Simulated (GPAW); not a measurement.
Runs of GPAW 26.7.0 on FeO (Wuestite). The structure is cubic, space group Fm-3m (No. 225). Conventional cell: a = 4.311 Å, b = 4.311 Å, c = 4.311 Å, α = 90.00°, β = 90.00°, γ = 90.00°. Fe (site symmetry m-3m) has 6 O at 2.16 Å as nearest neighbours. O (site symmetry m-3m) has 6 Fe at 2.16 Å as nearest neighbours. 

| task | level | potentials or basis | cell | k mesh | cutoff (eV) | smearing | convergence | supercell | supercell k mesh | displacement | relaxed first | gap on the mesh (eV) | pressure (GPa) | moment (μB) | relaxed volume (Å³/atom) |
| --- | --- | --- | --- | --- | --- | --- | --- | --- | --- | --- | --- | --- | --- | --- | --- |
| phonons | PW91+D3(BJ) | PAW data sets generated in the run's folder for this functional, pw | relaxed | 11 × 11 × 11 | 680 | fermi-dirac 0.05 eV | density=1e-06 eigenstates=1e-09 | 1 × 1 × 1 | 11 × 11 × 11 | 0.02 | cell | none | 0.0 | 4.00 | - |
| single point | PBE | GPAW PAW data sets (gpaw-data 1.2.1), pw | as given | 11 × 11 × 11 | 800 | gaussian 0.012 eV | - | - | - | - | - | none | 0.8 | 4.00 | - |
| single point | PBE | GPAW PAW data sets (gpaw-data 1.2.1), pw | as given | 11 × 11 × 11 | 800 | gaussian 0.026 eV | - | - | - | - | - | none | 0.8 | 4.00 | - |
| relaxation of cell and atoms | PBEsol+D3(BJ) | PAW data sets generated in the run's folder for this functional, pw | relaxed | 11 × 11 × 11 | 800 | fermi-dirac 0.05 eV | density=1e-05 forces=0.0001 | - | - | - | - | none | 0.0 | 4.00 | 9.53 |
| relaxation of cell and atoms | PBE+D4 | GPAW PAW data sets (gpaw-data 1.2.1), pw | relaxed | 11 × 11 × 11 | 800 | fermi-dirac 0.05 eV | density=1e-05 forces=0.0001 | - | - | - | - | none | 0.2 | 4.00 | 9.85 |
| single point | PBE | GPAW PAW data sets (gpaw-data 1.2.1), pw | as given | 11 × 11 × 11 | 800 | gaussian 0.028 eV | - | - | - | - | - | none | 0.8 | 4.00 | - |
| single point | PBE | GPAW PAW data sets (gpaw-data 1.2.1), pw | as given | 11 × 11 × 11 | 800 | gaussian 0.021 eV | - | - | - | - | - | none | 0.8 | 4.00 | - |
| band structure | LDA | PAW data sets generated in the run's folder for this functional, pw | as given | 9 × 9 × 9 | 800 | fermi-dirac 0.05 eV | - | - | - | - | - | - | -15.4 | 4.00 | - |
| single point | PBE | GPAW PAW data sets (gpaw-data 1.2.1), pw | as given | 11 × 11 × 11 | 800 | gaussian 0.025 eV | - | - | - | - | - | none | 0.8 | 4.00 | - |
| band structure | PW91 | PAW data sets generated in the run's folder for this functional, pw | as given | 9 × 9 × 9 | 800 | fermi-dirac 0.05 eV | - | - | - | - | - | - | (a) | 4.00 | - |
| relaxation of cell and atoms | RPBE | the program's PAW data sets (release 1.2.1) made for this functional, pw | relaxed | 11 × 11 × 11 | 800 | fermi-dirac 0.05 eV | density=1e-05 forces=0.0001 | - | - | - | - | none | -0.1 | 4.00 | (b) |
| relaxation of cell and atoms | BLYP+D3(BJ) | PAW data sets generated in the run's folder for this functional, pw | relaxed | 11 × 11 × 11 | 800 | fermi-dirac 0.05 eV | density=1e-05 forces=0.0001 | - | - | - | - | none | -0.8 | 4.00 | - |

Alike in all rows: spin collinear, ferromagnetic start.

Estimate the missing entries.

(a) 0.1; (b) 10.38.

Caveats: a cell with one magnetic atom can't hold antiferromagnetic order, which such compounds often take; semilocal functionals often make such compounds metallic where correlation or magnetic order opens a gap, which also shifts bond lengths; pairwise dispersion overbinds metals, which lowers pressure and volume (some runs); each step starts from the last one's moments, so a moment once lost doesn't come back (some runs); the real-space grid changes only in steps as the cell moves (some runs); the cutoff is short for stress and forces, so pressures can be off by a GPa or more (some runs); so large a pressure means that the cell lies far from this level's equilibrium, or that cutoff or potentials fall short (some runs).

A k mesh can miss the band edges.

A gap of «none» marks a metal or a gap under the smearing width.

Not every run made on this cell is shown here.

Timing: 12 timed runs behind this needed 22 s to 5.4 min of wall time each (median 42 s), on one thread of various Arm Neoverse and Intel Xeon processors. Among them: PBE single point (5 runs, 2 atoms), 22 to 33 s each; BLYP+D3(BJ) cell relaxation (2 atoms), 24 s; LDA band structure (2 atoms), 68 s; PBEsol+D3(BJ) cell relaxation (2 atoms), 2 min; PW91+D3(BJ) phonon run, 4.7 min; RPBE cell relaxation (2 atoms), 5.4 min. Each time covers all that its run computed. The hosts were shared, so the times are rough.
